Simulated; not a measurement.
Predict the output of the script below (Python API).

`run_fermi.py`
```python
# -*- coding: utf-8 -*-
'''Area of the Fermi surface of MgPd3.'''

import dft as az
from ase import Atoms

MESH = (4, 4, 4)
VDW = 'D3(BJ)'
OCCUPATIONS = 'Marzari-Vanderbilt'
WIDTH_EV = 0.02


def main():
    atoms = Atoms(
        ['Mg', 'Pd', 'Pd', 'Pd'],
        scaled_positions=[
            [0.0, 0.0, 0.0],
            [0.0, 0.5, 0.5],
            [0.5, 0.5, 0.0],
            [0.5, 0.0, 0.5],
        ],
        cell=[
            [3.93603, 0.0, 0.0],
            [0.0, 3.93603, 0.0],
            [0.0, 0.0, 3.93603],
        ],
        pbc=True,
    )
    xtal = az.Crystal.from_ase(atoms)

    setup = (
        xtal.calculation()
        .basis(12 * az.Ha, xc_grid=3)
        .kpoints(*MESH, center='gamma')
        .functional(az.Functional.PBESOL, dispersion=VDW)
        .scf(algorithm='density_mixing')
        .occupations(OCCUPATIONS, width=WIDTH_EV)  # the run then minimises F = E - TS
        .eigenstates(nscf_kmesh=(8, 8, 8), level_slopes=True)
    )
    surface = setup.run().fermi_surface().to_plain()
    for way, reading in surface.items():
        if reading:
            rho_lambda = [f'{v:.3e}' for v in reading['resistivity_times_mean_free_path_ohm_m2']]
            print(f'{way:24s} area {reading["spin_summed_area_per_ang2"]:8.3f} 1/A^2  rho*lambda (ohm m^2) {rho_lambda}')


if __name__ == '__main__':
    main()
```

```console
$ python run_fermi.py
DeckWarning: basis.ecutwfc = 326.536634951856 eV is below the records' recommended 420 eV, and the density's cutoff is lower with it unless basis.ecutrho_ratio is high enough to keep the records' density cutoff: compare with a run at a higher cutoff
by_tetrahedra            area   35.588 1/A^2  rho*lambda (ohm m^2) ['8.590e-16', '8.590e-16', '8.590e-16']
by_slopes                area   37.267 1/A^2  rho*lambda (ohm m^2) ['8.203e-16', '8.203e-16', '8.203e-16']
on_every_second_point    area   20.950 1/A^2  rho*lambda (ohm m^2) ['1.459e-15', '1.459e-15', '1.459e-15']
```
(Warnings from the package without file and line.)

Caveats:
- These settings explore the input space; cutoff and mesh may be short of convergence.
- The cutoff lies under the one recommended for these potentials.
- Dispersion corrections can be off by several per cent in the lattices of metals, and by several GPa in the pressure at a fixed cell.
- For a metal this k-point mesh is coarse: on a finer one energies can move by several to tens of meV an atom and pressures by half a GPa or more, differences at one mesh by less.
- This cell is a computed structure, which may not be the phase found in nature.
- The three readings differ by the mesh error.
- Run time: 3.5 s on 1 thread of Arm Neoverse V2 (shared host), peak memory 0.36 GiB.
